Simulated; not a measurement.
**TiTe2: field gradients at two levels of theory**

Cell: a measured structure from the Crystallography Open Database (COD), ions relaxed with PBE at fixed cell.

```xyz
3
Lattice="3.7770 0.0000 0.0000 -1.8885 3.2710 0.0000 0.0000 0.0000 6.4980" Properties=species:S:1:pos:R:3 pbc="T T T"
Ti    0.0000    0.0000    0.0000
Te    1.8885    1.0903    1.7106
Te    0.0000    2.1807    4.7874
```

Atoms are numbered from 1 in the order listed; like atoms form one site, named after its first atom.

First run. The numbers come from a DFT calculation (PBE, plane waves and PAW, scalar-relativistic, 420 eV cutoff, Γ-centred 10×10×5 k-points, Fermi–Dirac smearing 0.05 eV).

```csv
site,atom,V_zz (10²¹ V/m²),η
Ti,1,-2.89,0.00
Te,2,-5.93,0.00
```

Second run. The same atoms and settings, except that spin–orbit coupling is included (fully relativistic PAW files).

Problem. What does the second run give?

Solution. 

```tsv
site	atom	V_zz	η	change of V_zz
Ti	1	-2.86	0.00	+0.03
Te	2	-5.95	0.00	-0.02
```

No V_zz moves by more than 0.03. In per cent, |V_zz| changes by -1 on Ti, 0 on Te (all sites that start above 2).

With no gap above 0.1 eV, as in a metal, the gradients can converge slowly in k.

Of two timed runs behind this (inputs of 3 atoms), the shorter took 31 s of wall time and the longer 84 s, on one thread of Arm Neoverse V2. Launch command: `dft run input.yaml --threads 1 --pin off --max-ram 3072MiB --backend cpu --events-out ev --progress --plain --runs-dir out`. The hosts were shared, and the program was a development build.
